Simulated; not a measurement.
**BRh: a faulty run and its cure**

Intended: BRh, PBE, plane waves and PAW. The input:

```yaml
crystal:
  lattice:
    - [3.3770702812, 0.0, 0.0]
    - [-1.6885351406, 2.9246286539, 0.0]
    - [0.0, 0.0, 4.09568486]
  atoms:
    - { symbol: B, position: [0.0, 0.0, 0.0] }
    - { symbol: B, position: [0.0, 0.0, 0.5] }
    - { symbol: Rh, position: [0.6666666667, 0.3333333333, 0.75] }
    - { symbol: Rh, position: [0.3333333333, 0.6666666667, 0.25] }
basis:
  ecutwfc: 420
kpoints:
  mp_grid: { grid: [15, 15, 10] }
hamiltonian:
  xc: pbe
scf:
  occupations: { method: gaussian, width: 0.1 }
output:
  forces: true
  stress: true
  eigenvalues: true
magnetization:
  spin_orbit: true
```

Output, shortened:

```text
Error: inconsistent input (magnetization.spin_orbit, magnetization.noncollinear): true requires noncollinear: true — spin–orbit coupling acts on 2-spinor wavefunctions; set both flags
```

Problem. What is the cause?
A. Spin-orbit coupling without non-collinear spin
B. A cutoff meant in rydberg typed as eV
C. A functional's name that the program doesn't know
D. Cartesian positions typed as fractional ones
E. A Hubbard U on a shell that the atom lacks

Solution. A. The coupling acts on two-component spinors. The cure is the spin-orbit key removed, as no coupling was intended (to keep it, non-collinear spin must be switched on).

Fix:

```diff
-magnetization:
-  spin_orbit: true
```

The mended run converges, with a pressure of 3.36 GPa, no gap.